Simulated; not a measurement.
A plane-wave DFT run (scalar-relativistic PAW potentials unless the input names others): input and command.

```yaml
crystal:
  lattice:
    - [1.31656111, 0.0, 0.0]
    - [-0.65828056, 1.14017537, 0.0]
    - [0.65828056, 0.38005846, 1.07496765]
  atoms:
    - { symbol: Ni, position: [0.0, 0.0, 0.0], spin: 0.75 }
basis:
  ecutwfc: 420
kpoints:
  mp_grid: { grid: [15, 15, 17] }
hamiltonian:
  xc: pbe
scf:
  occupations: { method: gaussian, width: 0.1 }
  max_iter: 60
output:
  forces: true
  eigenvalues: true
  stress: true
magnetization:
  spin_polarized: true
```

```bash
dft run input.yaml --threads 4 --pin off --max-ram 8192MiB --backend cpu --events-out ev --progress --plain --runs-dir out
```

Abridged log:
```
Warning: crystal.symmetry: narrowed to the stabiliser of the k-point mesh — unitary ops 48 → 4; excluded 44 operations that carry a point of the 15×15×17 mesh (shift [0, 0, 0]) off the mesh (the run samples exactly the mesh kpoints.mp_grid names, as under crystal.symmetry.detect: false, and its converged state has the mesh's symmetry, not the crystal's; ε∞, the Born charges and the force constants of a linear response (`dielectric:` by the response, `phonons.method: dfpt`) are averaged over those of the crystal's operations that the state keeps within a tolerance, where `mesh_tensors`, `unaver ...
Pseudopotentials: kind: paw
Pseudopotential: Ni, paw, valence charge 18, recommended cutoff 420 eV (normal)
Functional definition: PBE
Crystal: 1 atom, lattice volume = 1.614 Å³
Basis set: ecut = 420 eV, 27 PW (Γ), exchange–correlation on 18×18×18 points (8 copies of the dense FFT grid, shifted against one another)
Bands: 14, of which v1, the nominal top of the filled ones, is band 9 counted from 1 (8 counted from 0)
Symmetry: 4 space group operations
k-points: 1024 of 3825
Initial density: superposition of atomic densities (chi_scale 0.1, normalization cell)
Starting moments: Σ|m| = 0.75 μB on 1 of 1 site
Initial wavefunctions: pseudopotential atomic-orbital guess
Functional: x = pbe(κ = 0.804, μ = 0.21951497), c = pbe(β = 0.06672455)
SCF iter   1: F=—  HF=-5567.814698 eV  |F-HF|=—  |Δ(HF+E_count)|=         —  Δρ=1.49e0 (↑1.10e0 ↓1.49e0) dr2=2.40e1  dr2_m=1.38e0  M=0.008 μB ∫|m|=0.008 μB  β_m=0.30  ethr=3.10e-3  ⟨swp⟩=1.0  Hψ=64518  notcnv=0
Mixer restart at iter 1: flushing history
SCF iter   2: F=—  HF=-5599.969495 eV  |F-HF|=—  |Δ(HF+E_count)|=    3.22e1  Δρ=8.50e-1 (↑5.77e-1 ↓8.50e-1) dr2=6.96e0  dr2_m=6.72e-1  M=0.012 μB ∫|m|=0.012 μB  β_m=0.44  ethr=3.10e-3  ⟨swp⟩=4.4  Hψ=100613  notcnv=0  defer=1774
SCF iter   3: F=—  HF=-5672.224941 eV  |F-HF|=—  |Δ(HF+E_count)|=    7.23e1  Δρ=1.81e-1 (↑9.14e-2 ↓1.81e-1) dr2=1.87e-1  dr2_m=9.51e-2  M=0.006 μB ∫|m|=0.006 μB  β_m=0.72  ethr=3.10e-3  ⟨swp⟩=5.1  Hψ=108372  notcnv=0  defer=1777  trunc=1
SCF iter   4: F=—  HF=-5727.082262 eV  |F-HF|=—  |Δ(HF+E_count)|=    5.49e1  Δρ=2.03e-2 (↑2.03e-2 ↓2.03e-2) dr2=3.73e-3  dr2_m=1.07e-4  M=0.000 μB ∫|m|=0.000 μB  β_m=0.81  ethr=1.04e-3  ⟨swp⟩=4.8  Hψ=96805  notcnv=0  defer=1762
SCF iter   5: F=—  HF=-5734.500923 eV  |F-HF|=—  |Δ(HF+E_count)|=    7.42e0  Δρ=2.73e-2 (↑2.72e-2 ↓2.73e-2) dr2=1.06e-2  dr2_m=1.16e-6  M= 0.000 μB ∫|m|=0.000 μB  β_m=0.91  ethr=2.07e-5  ⟨swp⟩=3.6  Hψ=72564  notcnv=0  defer=1763
SCF iter   6: F=—  HF=-5737.051292 eV  |F-HF|=—  |Δ(HF+E_count)|=    2.55e0  Δρ=2.34e-2 (↑2.34e-2 ↓2.30e-2) dr2=8.49e-3  dr2_m=8.92e-7  M=0.000 μB ∫|m|=0.000 μB  β_m=0.95  ethr=2.07e-5  ⟨swp⟩=3.1  Hψ=66763  notcnv=0  defer=1767
SCF iter   7: F=—  HF=-5738.498108 eV  |F-HF|=—  |Δ(HF+E_count)|=    1.45e0  Δρ=3.90e-3 (↑3.89e-3 ↓3.90e-3) dr2=1.44e-4  dr2_m=2.62e-8  M= 0.000 μB ∫|m|=0.000 μB  β_m=0.83  ethr=2.07e-5  ⟨swp⟩=3.8  Hψ=79340  notcnv=0  defer=1765
SCF iter   8: F=—  HF=-5738.662887 eV  |F-HF|=—  |Δ(HF+E_count)|=   1.65e-1  Δρ=1.47e-3 (↑1.46e-3 ↓1.47e-3) dr2=2.16e-5  dr2_m=1.17e-9  M=0.000 μB ∫|m|=0.000 μB  β_m=0.66  ethr=7.98e-7  ⟨swp⟩=4.7  Hψ=81836  notcnv=0  defer=1765
SCF iter   9: F=—  HF=-5738.665662 eV  |F-HF|=—  |Δ(HF+E_count)|=   2.78e-3  Δρ=8.45e-4 (↑8.35e-4 ↓8.45e-4) dr2=8.06e-6  dr2_m=8.25e-9  M=0.000 μB ∫|m|=0.000 μB  β_m=0.83  ethr=1.20e-7  ⟨swp⟩=3.2  Hψ=52676  notcnv=0  defer=1765
SCF iter  10: F=—  HF=-5738.666280 eV  |F-HF|=—  |Δ(HF+E_count)|=   6.19e-4  Δρ=2.23e-4 (↑2.21e-4 ↓2.23e-4) dr2=7.26e-7  dr2_m=9.16e-11  M=0.000 μB ∫|m|=0.000 μB  β_m=0.86  ethr=4.48e-8  ⟨swp⟩=2.4  Hψ=40895  notcnv=0  defer=1765
SCF iter  11: F=—  HF=-5738.666496 eV  |F-HF|=—  |Δ(HF+E_count)|=   2.15e-4  Δρ=1.42e-4 (↑1.42e-4 ↓1.42e-4) dr2=3.39e-7  dr2_m=6.17e-12  M=0.000 μB ∫|m|=0.000 μB  β_m=0.83  ethr=4.04e-9  ⟨swp⟩=3.7  Hψ=64959  notcnv=0  defer=1765
SCF iter  12: F=—  HF=-5738.666510 eV  |F-HF|=—  |Δ(HF+E_count)|=   1.38e-5  Δρ=4.36e-5 (↑4.35e-5 ↓4.36e-5) dr2=3.11e-8  dr2_m=2.53e-13  M= 0.000 μB ∫|m|=0.000 μB  β_m=0.91  ethr=1.88e-9  ⟨swp⟩=3.2  Hψ=58094  notcnv=0  defer=1765
SCF iter  13: F=-5738.666510 eV  HF=-5738.666510 eV  |F-HF|=1.89e-10  |Δ(HF+E_count)|=   3.61e-8  Δρ=3.24e-6 (↑3.24e-6 ↓3.24e-6) dr2=9.19e-11  dr2_m=6.09e-14  M= 0.000 μB ∫|m|=0.000 μB  ethr=1.73e-10  ⟨swp⟩=11.7  Hψ=230391  notcnv=0
SCF 1 converged in 13 iterations: F = -5738.666510 eV  dr2 = 9.19e-11
  Residual-converged pass: ⟨swp⟩=1.0  Hψ=36959  notcnv=0  max |occ|·‖R‖ = 4.7e-6 eV (tolerance 6.7e-6 eV) dr2=9.19e-11  dr2_m=6.09e-14  dr2_onsite=5.87e-10  max |Δocc| = 1.2e-9
WARN: the starting moments were not kept: the SCF closed with an absolute magnetisation of 1.2e-8 μB, where they sum to 0.75 μB in size (1 site). That is at most 0.1 of that sum. Measured as dr2_m measures the in/out step, that magnetisation stands 3.9e-16 eV from none, at or under the dr2_threshold of 1.0e-7 eV: it is no larger than a step whose dr2_m would equal this threshold. The system may hold no moment; this SCF shows only that its start led to no more than that. To try another start: raise the starting moments (crystal.atoms[].spin, magnetization.per_species, magnetization.initial_magn ...
SCF converged after 13 iterations
Magnetization:  0.0000 μB (9.0000 up, 9.0000 down)
Absolute magnetization: 0.0000 μB (∫|ρ↑−ρ↓|, with the PAW one-centre terms)
Spin contamination: 0.0000 ħ² per cell (⟨S²⟩ above its minimum at these occupations)
Per-site moments (μB) at R_I (Å): [(4.95741671e-9, 0.54308145)]
Free energy (F): -5738.666510 eV
Harris-Foulkes:  -5738.666510 eV  (|F-HF|=1.89e-10)
Internal energy: -5738.666434 eV  (E = F + TS)
E sigma→0 (E₀):  -5738.666472 eV
Entropy (-TS):   -0.000075 eV (-0.075 meV/atom)
Fermi energy:    134.428726 eV
--- Forces (eV/Å), atoms counted from 1 ---
  atom   1  Ni     0.00000000     0.00000000     0.00000000
--- Stress (GPa, compression-positive) ---
    11377.591647      -2.851781      -2.881402
       -2.851781   11380.884600      -1.663578
       -2.881404      -1.663579   11345.674546
  P = ⅓ Tr σ = 11368.0503 GPa (113680.503 kbar)
```

The run was meant for a cell not far from equilibrium. What is wrong with this input?

The fault is a lattice far too small (lattice vectors times 0.529). Setting it back cures it. The run converged all the same, with an energy at zero smearing 101.1 eV/atom above the reference's, pressure 11368.05 GPa, largest force 0.000 eV/Å, no gap on the mesh, so convergence alone doesn't show that an input is right. A reference run of the cell with lattice vectors 2.4879 0.0000 0.0000; -1.2440 2.1546 0.0000; 1.2440 0.7182 2.0314 Å and the atoms in their places converged with pressure 0.06 GPa, largest force 0.000 eV/Å, no gap on the mesh.

Time: 7.8 s on 4 threads of Arm Neoverse V1, with other jobs on the host, peak memory 0.37 GiB.